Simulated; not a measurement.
ScF₃: do energies and stresses tell the same story?

The calculation used an electronic-structure code, DFT PBE, scalar-relativistic, plane waves, PAW.

Plane waves to 420 eV, a k mesh through Γ of 6×6×6 on the computed 4-atom cell and Gaussian smearing (0.02 eV); no spin polarisation.

Relaxed cell: Pm-3m, a = 4.063 Å, b = 4.063 Å, c = 4.063 Å, α = 90.00°, β = 90.00°, γ = 90.00°, 4 atoms in the primitive cell. Whether it is the stable form of this composition wasn't checked.

Energies at zero smearing and pressures from the stress tensor, at volumes with shape and atoms relaxed:
```tsv
V (Å³/atom)	E − E(first) (meV/atom)	P (GPa)
14.754	0.00	15.19
15.257	-40.11	10.42
15.760	-66.25	6.37
16.263	-80.74	2.94
16.766	-85.25	0.01
17.269	-81.28	-2.47
17.772	-70.15	-4.58
18.442	-45.86	-6.91
```

Check P = −dE/dV between neighbouring volumes, and get the bulk modulus from the pressures alone.

With 1 eV/Å³ = 160.2 GPa:
| middle V (Å³/atom) | −ΔE/ΔV (GPa) | mean P (GPa) |
| --- | --- | --- |
| 15.005 | 12.777 | 12.808 |
| 15.508 | 8.326 | 8.397 |
| 16.011 | 4.615 | 4.655 |
| 16.514 | 1.438 | 1.476 |
| 17.017 | -1.266 | -1.228 |
| 17.520 | -3.545 | -3.527 |
| 18.107 | -5.803 | -5.748 |

The two differ by 0.07 GPa at most. The mean of two end pressures misses the average over a step by about ΔV² P″/12, up to 0.06 GPa here; with that taken off 0.03 GPa remains, from the finite cutoff, the mesh or the relaxation's tolerance. Around V = 16.766 Å³/atom, the two neighbours give B = −V ΔP/ΔV = 16.766 × 5.41 / 1.006 = 90.1 GPa, against B0 = 89.6 GPa from the Birch–Murnaghan fit of the energies.

Wall-clock times with 4 atoms in the input, where recorded: PBE fixed-volume relaxation (7 runs), 3.9 to 4.6 s each on one thread (processor not recorded); PBE cell relaxation, 10 s on one thread of Intel Xeon 6975P-C (Granite Rapids); PBE single point, 22 s on one thread (processor not recorded). Each time covers all that its run computed. Some hosts were shared with other jobs. The program was a development build.
